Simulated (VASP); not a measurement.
Crystal: ScGa3.

```xyz
4
Lattice="4.0950 0.0000 0.0000 0.0000 4.0950 0.0000 0.0000 0.0000 4.0950" Properties=species:S:1:pos:R:3 pbc="T T T"
Ga    2.0475    2.0475    0.0000
Ga    2.0475    0.0000    2.0475
Ga    0.0000    2.0475    2.0475
Sc    0.0000    0.0000    0.0000
```

- Program: VASP 6.6.1
- Task: single point
- Functional: PBE
- Potentials or basis: VASP PAW PBE potentials, release 64 (Ga_d, Sc_sv)
- Cutoff: 520 eV
- k mesh: 7 × 7 × 7
- Occupations: fermi-dirac, width 0.05 eV
- Spin: no spin polarisation

On this cell: pressure 1.6 GPa; largest force zero by symmetry; band gap on the k mesh none (metal or under the smearing width).

The same run follows on a disturbed copy (atoms moved at random, drawn with an rms of 0.05 Å):

```
Ga Sc
1.0
     4.09500    0.00000    0.00000
     0.00000    4.09500    0.00000
     0.00000    0.00000    4.09500
Ga Sc
3 1
Direct
  0.49546 0.49556 0.99479
  0.50972 0.00018 0.50113
  0.00816 0.49737 0.50501
  0.99665 0.99769 0.00826
```

Question: What changes?

Answer: The energy (extrapolated to zero smearing) moves by +2.8 meV/atom; pressure 1.7 GPa; largest force 0.232 eV/Å; band gap on the k mesh none (metal or under the smearing width).

Forces in eV/Å, atoms in the order of the input:
```
Ga   0.082  0.062  0.109
Ga  -0.183 -0.051  0.057
Ga  -0.072  0.029 -0.017
Sc   0.173 -0.040 -0.149
```

Stress tensor (GPa, compression positive):
```
 1.72 -0.01 -0.02
-0.01  1.61  0.01
-0.02  0.01  1.75
```

Of two timed runs behind this (PBE single point; inputs of 4 atoms), the shorter took 24 s of wall time and the longer 2.9 min, on one MPI rank of AMD EPYC 9R45 (Zen 5). Launch command: `mpirun -np 1 vasp_std > vasp.out`. The hosts were shared with other jobs.
